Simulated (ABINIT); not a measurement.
Crystal: TaTi.

```
CELL_PARAMETERS angstrom
1.63288 -2.29749 0.00000
1.63288 2.29749 0.00000
0.00000 0.00000 4.68413
ATOMIC_POSITIONS crystal
Ta 0.00000 0.00000 0.00000
Ti 0.50000 0.50000 0.50000
```

The cell comes from a database or a generator and needn't be the stable form of this composition.

- Program: ABINIT 10.8.3 (patched build)
- Task: relaxation of cell and atoms
- Functional: LDA
- Potentials or basis: JTH PAW LDA v2.0
- Cutoff: 517 eV
- k mesh: 10 × 10 × 6
- Occupations: fermi-dirac, width 0.05 eV
- Spin: no spin polarisation

At the start: pressure -9.0 GPa; volume 17.57 Å³/atom.

Question: Where does the relaxation end?

Answer: Over 6 steps the energy falls by 32.4 meV/atom and the volume is 16.53 Å³/atom (-6.0 %); space group Cmmm (No. 65, to 0.05 Å).

Step by step:
```csv
step,energy change (eV),largest force (eV/Å),pressure (GPa),volume (Å³)
1,0.0000,0.0000,-9.00,35.15
2,-0.0431,0.0000,-5.17,34.19
3,-0.0630,0.0000,0.42,32.98
4,-0.0636,0.0000,0.14,33.03
5,-0.0648,0.0000,-0.18,33.09
6,-0.0648,0.0000,-0.01,33.05
```

Final structure:
```
CELL_PARAMETERS angstrom
1.59052 -2.28717 0.00000
1.59052 2.28717 0.00000
0.00000 0.00000 4.54307
ATOMIC_POSITIONS crystal
Ta 0.00000 0.00000 0.00000
Ti 0.50000 0.50000 0.50000
```

Timing: the LDA cell relaxation behind this (2 atoms in its input) took 6.3 min of wall time on one thread of Arm Neoverse V2. Launch command: `abinit run.abi > log 2>&1`. The host was shared with other jobs, which can slow a run.
